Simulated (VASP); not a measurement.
# AlPt3 (Pm-3m) in VASP: reference runs

How does AlPt3 come out in PBE? The cell is run as given and disturbed, then over a range of volumes.

Program: VASP 6.6.1. These are calculated values, not measurements. Logs are shortened: lines on timing, memory, paths and dates and some standing lists are left out, and cuts for length are marked.

## Step 1: Starting point

It takes space group Pm-3m (No. 221, cubic). Conventional cell: a = 3.890 Å, b = 3.890 Å, c = 3.890 Å, α = 90.00°, β = 90.00°, γ = 90.00°. Pt (site symmetry 4/mmm) has 8 Pt at 2.75 Å and 4 Al at 2.75 Å as nearest neighbours. Around Al (site symmetry m-3m) lie 12 Pt at 2.75 Å.

The cell comes from a database or a generator and needn't be the stable form of this composition.

## Step 2: Single point, PBE

INCAR

```
PREC = Accurate
ENCUT = 520
EDIFF = 1E-7
ISMEAR = -1
SIGMA = 0.05
LREAL = False
LASPH = True
NELM = 60
ALGO = Normal
ISIF = 2
LWAVE = False
LCHARG = False
GGA = PE
NBANDS = 24
```

KPOINTS

```
regular mesh
0
Gamma
  7 7 7
```

POSCAR

```
AlPt3
1.0
    3.8899317400      0.0000000000      0.0000000000
    0.0000000000      3.8899317400      0.0000000000
    0.0000000000      0.0000000000      3.8899317400
Pt Al
3 1
Direct
    0.5000000000      0.0000000000      0.5000000000
    0.5000000000      0.5000000000      0.0000000000
    0.0000000000      0.5000000000      0.5000000000
    0.0000000000      0.0000000000      0.0000000000
```

Potentials or basis: VASP PAW PBE potentials, release 64 (Pt, Al).

Started as:

```sh
$ cat potpaw_PBE.64/Pt/POTCAR potpaw_PBE.64/Al/POTCAR > POTCAR
$ mpirun -np 1 vasp_std > vasp.out
```

OUTCAR:

```text
PREC = Accurate
   ENCUT = 520
   EDIFF = 1E-7
   ISMEAR = -1
   LREAL = False
   LASPH = True
   NELM = 60
   ISIF = 2
   GGA = PE

 ion  position               nearest neighbor table
   1  0.500  0.000  0.500-   2 2.75   3 2.75   4 2.75   2 2.75   4 2.75   2 2.75   3 2.75   2 2.75
                             3 2.75   4 2.75   4 2.75   3 2.75
   2  0.500  0.500  0.000-   1 2.75   3 2.75   4 2.75   1 2.75   3 2.75   1 2.75   4 2.75   1 2.75
                             3 2.75   4 2.75   3 2.75   4 2.75
   3  0.000  0.500  0.500-   1 2.75   2 2.75   4 2.75   2 2.75   4 2.75   1 2.75   4 2.75   4 2.75
                             1 2.75   2 2.75   2 2.75   1 2.75
   4  0.000  0.000  0.000-   1 2.75   2 2.75   3 2.75   1 2.75   3 2.75   2 2.75   3 2.75   3 2.75
                             1 2.75   2 2.75   1 2.75   2 2.75

  LATTYP: Found a simple cubic cell.
 ALAT       =     3.8899317400

  Lattice vectors:

 A1 = (   3.8899317400,   0.0000000000,   0.0000000000)
 A2 = (   0.0000000000,   3.8899317400,   0.0000000000)
 A3 = (   0.0000000000,   0.0000000000,   3.8899317400)

Analysis of symmetry for initial positions (statically):
=====================================================================
 Subroutine PRICEL returns:
 Original cell was already a primitive cell.

 Routine SETGRP: Setting up the symmetry group for a
 simple cubic supercell.

 Subroutine GETGRP returns: Found 48 space group operations
 (whereof 48 operations were pure point group operations)
 out of a pool of 48 trial point group operations.

The static configuration has the point symmetry O_h .

Analysis of symmetry for dynamics (positions and initial velocities):
=====================================================================
 Subroutine PRICEL returns:
 Original cell was already a primitive cell.

 Routine SETGRP: Setting up the symmetry group for a
 simple cubic supercell.

 Subroutine GETGRP returns: Found 48 space group operations
 (whereof 48 operations were pure point group operations)
 out of a pool of 48 trial point group operations.

The dynamic configuration has the point symmetry O_h .

 Subroutine INISYM returns: Found 48 space group operations
 (whereof 48 operations are pure point group operations),
 and found     1 'primitive' translations

----------------------------------------------------------------------------------------

                                     Primitive cell
[... 89 lines left out ...]
   NELM   =     60;   NELMIN=  2; NELMDL= -5     # of ELM steps
   EDIFF  = 0.1E-06   stopping-criterion for ELM
   LREAL  =      F    real-space projection
   EDIFFG = 0.1E-05   stopping-criterion for IOM
   NSW    =      0    number of steps for IOM
   IBRION =     -1    ionic relax: 0-MD 1-quasi-New 2-CG
   NFREE  =      0    steps in history (QN), initial steepest desc. (CG)
   ISIF   =      2    stress and relaxation
   ISYM   =      2    0-nonsym 1-usesym 2-fastsym
   POTIM  = 0.5000    time-step for ionic-motion
   TEBEG  =    0.0;   TEEND  =   0.0 temperature during run
   PSTRESS=    0.0 pullay stress
   NELECT =      33.0000    total number of electrons
   NUPDOWN=      -1.0000    fix difference up-down
   EMIN   =  10.00;   EMAX   =-10.00  energy-range for DOS
   EFERMI =   0.00;   METHOD = LEGACY
   ISMEAR =    -1;   SIGMA  =   0.05  broadening in eV -4-tet -1-fermi 0-gaus
   EFERMI_NEDOS =   21; number of points for ismear=-14 and -15
   IALGO  =     38    algorithm
   IMIX   =      4    mixing-type and parameters
     AMIX     =   0.40;   BMIX     =  1.00
     AMIX_MAG =   1.60;   BMIX_MAG =  1.00
  volume/ion in A,a.u.               =      14.72        99.30
  Fermi-wavevector in a.u.,A,eV,Ry     =   1.349908  2.550956 24.793237  1.822252
  Thomas-Fermi vector in A             =   2.477456
   LORBIT       =      0    0 simple, 1 ext, 2 COOP (PROOUT), +10 PAW based schemes
   GGA     = PE    functional components
   LHFCALC =     F    Hartree Fock is set to
   AEXX    =    0.0000 exact exchange contribution
   IVDW    =     0    specifies the selected vdW correction
   LEPSILON=     F    determine dielectric tensor
   LRPA    =     F    only Hartree local field effects (RPA)
 non-spin polarized calculation
  energy-cutoff  :      520.00
  volume of cell :       58.86
 maximum number of plane-waves:      1595
 NGX is ok and might be reduce to    30
   NGX = 15   NGY = 15   NGZ = 15

 number of electron      32.9999997 magnetization

 Free energy of the ion-electron system (eV)
  ---------------------------------------------------
  ext. energy  EPLUGINS =         0.00000000
  ---------------------------------------------------
  free energy    TOTEN  =       -24.77043160 eV

  energy without entropy =      -24.74730099  energy(sigma->0) =      -24.75886629

 E-fermi :  10.9236     XC(G=0): -12.8783

 val. band max:       10.9197864473   @ k =   0.4286   0.2857   0.2857
 cond. band min:      11.0086528067   @ k =   0.2857   0.2857   0.2857
 fundamental gap:      0.0888663595
 Fermi energy:        10.9236162873

 k-point     1 :       0.0000    0.0000    0.0000
  band No.  band energies     occupation
      1       0.2245      2.00000
      2       3.5818      2.00000
      3       4.9594      2.00000
      4       4.9594      2.00000
      5       4.9594      2.00000
      6       4.9638      2.00000
[... 529 lines left out ...]
     23      16.3549      0.00000
     24      24.4676      0.00000

------------------------ aborting loop because EDIFF is reached ----------------------------------------

  FORCE on cell =-STRESS in cart. coord.  units (eV):
  Direction    XX          YY          ZZ          XY          YZ          ZX
  --------------------------------------------------------------------------------------
  -------------------------------------------------------------------------------------
  Total        1.8315723      1.8315723      1.8315723      0.0000000      0.0000000     -0.0000000
  in kB       49.8549986     49.8549986     49.8549986      0.0000000      0.0000000     -0.0000000
  external PRESSURE =      49.8549986 kB  Pullay stress =       0.0000000 kB

 VOLUME and BASIS-vectors are now :
 -----------------------------------------------------------------------------
  energy-cutoff  :      520.00
  volume of cell :       58.86
      direct lattice vectors                 reciprocal lattice vectors
     3.889931740  0.000000000  0.000000000     0.257073920  0.000000000  0.000000000
     0.000000000  3.889931740  0.000000000     0.000000000  0.257073920  0.000000000
     0.000000000  0.000000000  3.889931740     0.000000000  0.000000000  0.257073920

 POSITION                                       TOTAL-FORCE (eV/Angst)
 -----------------------------------------------------------------------------------
      1.94497      0.00000      1.94497         0.000000      0.000000      0.000000
      1.94497      1.94497      0.00000         0.000000      0.000000      0.000000
      0.00000      1.94497      1.94497         0.000000      0.000000      0.000000
      0.00000      0.00000      0.00000         0.000000      0.000000      0.000000
 -----------------------------------------------------------------------------------
    total drift:                                0.000000      0.000000     -0.000000

  FREE ENERGIE OF THE ION-ELECTRON SYSTEM (eV)
  ---------------------------------------------------
  free  energy   TOTEN  =       -24.7704315979 eV

  energy  without entropy=      -24.7473009877  energy(sigma->0) =      -24.75886629
```

OSZICAR:

```text
N       E                     dE             d eps       ncg     rms          rms(c)
DAV:   1     0.174607908203E+03    0.17461E+03   -0.15434E+04   968   0.125E+03
DAV:   2    -0.217130321565E+02   -0.19632E+03   -0.18148E+03  1120   0.272E+02
DAV:   3    -0.264143099893E+02   -0.47013E+01   -0.46493E+01  1152   0.421E+01
DAV:   4    -0.264463012765E+02   -0.31991E-01   -0.31983E-01  1080   0.385E+00
DAV:   5    -0.264466916341E+02   -0.39036E-03   -0.39035E-03  1192   0.445E-01    0.202E+01
DAV:   6    -0.249072331197E+02    0.15395E+01   -0.37487E+00  1064   0.147E+01    0.955E+00
DAV:   7    -0.248010738767E+02    0.10616E+00   -0.11048E-01  1056   0.195E+00    0.472E+00
DAV:   8    -0.247708093779E+02    0.30264E-01   -0.29507E-02  1136   0.107E+00    0.396E-01
DAV:   9    -0.247704377834E+02    0.37159E-03   -0.16890E-03  1072   0.233E-01    0.911E-02
DAV:  10    -0.247704327312E+02    0.50523E-05   -0.14484E-04  1152   0.798E-02    0.221E-02
DAV:  11    -0.247704312556E+02    0.14756E-05   -0.59818E-06  1080   0.191E-02    0.996E-03
DAV:  12    -0.247704317510E+02   -0.49544E-06   -0.13460E-06  1096   0.774E-03    0.246E-03
DAV:  13    -0.247704315103E+02    0.24074E-06   -0.40172E-08   736   0.150E-03    0.936E-04
DAV:  14    -0.247704315979E+02   -0.87602E-07   -0.53563E-09   688   0.483E-04
   1 F= -.24770432E+02 E0= -.24758866E+02  d E =-.231306E-01
```

Run time: 30 s. Hardware: 1 thread of Intel Xeon Platinum 8488C (Sapphire Rapids), shared host; peak memory 0.17 GiB.

What came out:

- Free energy: -24.7704 eV
- Pressure: 5.0 GPa
- Band gap on the k mesh: none (metal or under the smearing width)

## Step 3: Single point, PBE (atoms moved at random, drawn with an rms of 0.05 Å)

INCAR

```
PREC     = Accurate       # precision mode
ENCUT    = 520            # plane-wave cutoff, eV
EDIFF    = 1E-7           # SCF threshold, eV
ISMEAR   = -1             # smearing method
SIGMA    = 0.05           # smearing width, eV
LREAL    = False          # projectors in reciprocal space
LASPH    = True           # aspherical terms in the spheres
NELM     = 60             # most SCF steps
ALGO     = Normal         # electronic algorithm
ISIF     = 2              # what is computed and relaxed
LWAVE    = False          # write WAVECAR
LCHARG   = False          # write CHGCAR
GGA      = PE             # functional
NBANDS   = 24             # bands
```

KPOINTS is that of step 2.

POSCAR

```
AlPt3
1.0
    3.8899317400      0.0000000000      0.0000000000
    0.0000000000      3.8899317400      0.0000000000
    0.0000000000      0.0000000000      3.8899317400
Pt Al
3 1
Direct
    0.4954050000     -0.0120100000      0.5023460000
    0.4993190000      0.5086710000      0.0015220000
    0.0065300000      0.4979330000      0.5091190000
    0.0080300000     -0.0046630000     -0.0058940000
```

Potentials or basis: VASP PAW PBE potentials, release 64 (Pt, Al).

Started as:

```sh
$ cat potpaw_PBE.64/Pt/POTCAR potpaw_PBE.64/Al/POTCAR > POTCAR
$ mpirun -np 1 vasp_std > vasp.out
```

OUTCAR:

```text
PREC = Accurate
   ENCUT = 520
   EDIFF = 1E-7
   ISMEAR = -1
   LREAL = False
   LASPH = True
   NELM = 60
   ISIF = 2
   GGA = PE

 ion  position               nearest neighbor table
   1  0.495  0.988  0.502-   2 2.69   3 2.69   4 2.69   2 2.70   4 2.74   3 2.75   3 2.75   4 2.76
                             2 2.81   4 2.81   3 2.81   2 2.81
   2  0.499  0.509  0.002-   4 2.69   1 2.69   1 2.70   3 2.71   4 2.74   3 2.75   3 2.75   4 2.76
                             3 2.79   1 2.81   1 2.81   4 2.81
   3  0.007  0.498  0.509-   1 2.69   4 2.70   2 2.71   4 2.72   1 2.75   2 2.75   2 2.75   1 2.75
[... 853 lines left out ...]
  --------------------------------------------------------------------------------------
  -------------------------------------------------------------------------------------
  Total        2.0422820      2.1155722      2.1687077      0.0427576      0.0095978      0.0070808
  in kB       55.5904710     57.5854126     59.0317509      1.1638524      0.2612504      0.1927378
  external PRESSURE =      57.4025448 kB  Pullay stress =       0.0000000 kB

 VOLUME and BASIS-vectors are now :
 -----------------------------------------------------------------------------
  energy-cutoff  :      520.00
  volume of cell :       58.86
      direct lattice vectors                 reciprocal lattice vectors
     3.889931740  0.000000000  0.000000000     0.257073920  0.000000000  0.000000000
     0.000000000  3.889931740  0.000000000     0.000000000  0.257073920  0.000000000
     0.000000000  0.000000000  3.889931740     0.000000000  0.000000000  0.257073920

 POSITION                                       TOTAL-FORCE (eV/Angst)
 -----------------------------------------------------------------------------------
      1.92709      3.84321      1.95409         0.486747      1.081780     -0.156569
      1.94232      1.97870      0.00592         0.367885     -0.784050      0.330863
      0.02540      1.93693      1.98044        -0.668120     -0.465861     -0.354805
      0.03124      3.87179      3.86700        -0.186512      0.168131      0.180511
 -----------------------------------------------------------------------------------
    total drift:                                0.000019     -0.000012     -0.000032

  FREE ENERGIE OF THE ION-ELECTRON SYSTEM (eV)
  ---------------------------------------------------
  free  energy   TOTEN  =       -24.7080593753 eV

  energy  without entropy=      -24.6840272892  energy(sigma->0) =      -24.69604333
```

OSZICAR:

```text
N       E                     dE             d eps       ncg     rms          rms(c)
DAV:   1     0.177122836710E+03    0.17712E+03   -0.15525E+04  8272   0.125E+03
DAV:   2    -0.216824171475E+02   -0.19881E+03   -0.18345E+03  9576   0.274E+02
DAV:   3    -0.263477353443E+02   -0.46653E+01   -0.46100E+01  9936   0.421E+01
DAV:   4    -0.263813017226E+02   -0.33566E-01   -0.33562E-01  9384   0.390E+00
DAV:   5    -0.263817050782E+02   -0.40336E-03   -0.40333E-03 10312   0.451E-01    0.203E+01
DAV:   6    -0.248459031588E+02    0.15358E+01   -0.37437E+00  9560   0.147E+01    0.966E+00
DAV:   7    -0.247387485209E+02    0.10715E+00   -0.11109E-01  9096   0.196E+00    0.476E+00
DAV:   8    -0.247084414859E+02    0.30307E-01   -0.29500E-02 10216   0.108E+00    0.412E-01
DAV:   9    -0.247080807885E+02    0.36070E-03   -0.17658E-03  8936   0.263E-01    0.969E-02
DAV:  10    -0.247080664444E+02    0.14344E-04   -0.19486E-04 10368   0.143E-01    0.379E-02
DAV:  11    -0.247080598669E+02    0.65775E-05   -0.26151E-05  9480   0.649E-02    0.157E-02
DAV:  12    -0.247080592912E+02    0.57574E-06   -0.36763E-06 10200   0.136E-02    0.350E-03
DAV:  13    -0.247080594643E+02   -0.17312E-06   -0.34020E-07  9464   0.421E-03    0.191E-03
DAV:  14    -0.247080593753E+02    0.89003E-07   -0.25269E-08  5448   0.116E-03
   1 F= -.24708059E+02 E0= -.24696043E+02  d E =-.240321E-01
```

It took 2.8 min on 1 thread of Intel Xeon Platinum 8488C (Sapphire Rapids), shared host; peak memory 0.32 GiB.

What came out:

```yaml
Free_energy: -24.7081 eV
Pressure: 5.7 GPa
Largest_force: 1.197 eV/Å
Band_gap_on_the_k_mesh: none (metal or under the smearing width)
```

Forces on the atoms (eV/Å):
```
Pt   0.487  1.082 -0.157
Pt   0.368 -0.784  0.331
Pt  -0.668 -0.466 -0.355
Al  -0.187  0.168  0.181
```

Stress tensor (GPa, compression positive):
```
5.56 0.12 0.02
0.12 5.76 0.03
0.02 0.03 5.90
```

(Part 1 of 2 ends here.)
